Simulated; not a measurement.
## AlGa$_{3}$N$_{4}$ (Pm) under several functionals

Plane-wave DFT with scalar-relativistic PAW potentials. The same structure was relaxed (cell and atoms, symmetry kept) in separate runs at each level. Whether it is the stable form of this composition wasn't checked. No spin polarisation.

```csv
level,cutoff (eV),k mesh,V (Å³/atom),a (Å),b (Å),c (Å),β (°),gap (eV),B0 (GPa)
LDA,420,6×8×6,10.845,5.097,3.136,5.427,90.036,2.62,–
PBEsol,420,6×8×6,11.146,5.142,3.165,5.478,90.036,2.36,192
PBE,420,6×8×6,11.476,5.194,3.195,5.532,90.042,2.21,–
```

Task: Where does r2SCAN (500 eV, k mesh 6×8×4) fall?

Result: V (Å³/atom) 11.130, a (Å) 5.139, b (Å) 3.163, c (Å) 5.477, β (°) 90.038, gap (eV) 2.89, B0 (GPa) 200. Its volume is between those of LDA and PBEsol. The usual order of volumes, LDA < PBEsol < PBE, holds here (10.845, 11.146, 11.476 Å³/atom). As a rule LDA overbinds; PBEsol, built on the gradient expansion of slowly varying densities, lies between LDA and PBE; PBE's stronger gradient term for exchange weakens bonds. r2SCAN lies 3.0 % under PBE in volume. Each gap belongs to its own cell, so it mixes the functional's effect with that of the volume; gaps are the least found on the k mesh or on a band path.

Time and hardware: 18 of the runs behind this (inputs of 8 atoms) took 16 s to 2.4 min of wall time each (median 35 s), on 2 to 4 threads of various AMD EPYC, Arm Neoverse and Intel Xeon processors. The hosts were shared, and the program was a development build.
